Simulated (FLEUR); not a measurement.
AlRh: equation of state with SCAN

Crystal: AlRh.

```
Rh Al
1.0
     2.97732    0.00000    0.00000
     0.00000    2.97732    0.00000
     0.00000    0.00000    2.97732
Rh Al
1 1
Cartesian
  1.4887 1.4887 1.4887
  0.0000 0.0000 0.0000
```

The cell comes from a database or a generator and needn't be the stable form of this composition.

- Program: FLEUR MaX-R8.1 (later development tree)
- Task: equation of state
- Functional: SCAN
- Potentials or basis: all-electron
- Basis: FLAPW
- Kmax: 5.21 1/bohr
- k mesh: 9 × 9 × 9
- Occupations: fermi-dirac, width 0.05 eV
- Spin: no spin polarisation

- Equilibrium volume: 12.98 Å³/atom
- Bulk modulus: 225 GPa

Energy against volume, from the lowest point:
| volume (Å³/atom) | energy (meV/atom) |
| --- | --- |
| 12.404 | 17.46 |
| 12.668 | 3.31 |
| 13.196 | 0.00 |
| 13.724 | 24.38 |
| 13.988 | 45.19 |

Caveat: the meta-GGA is that of a development version, with a GGA for the radial functions and cores and without core tails.
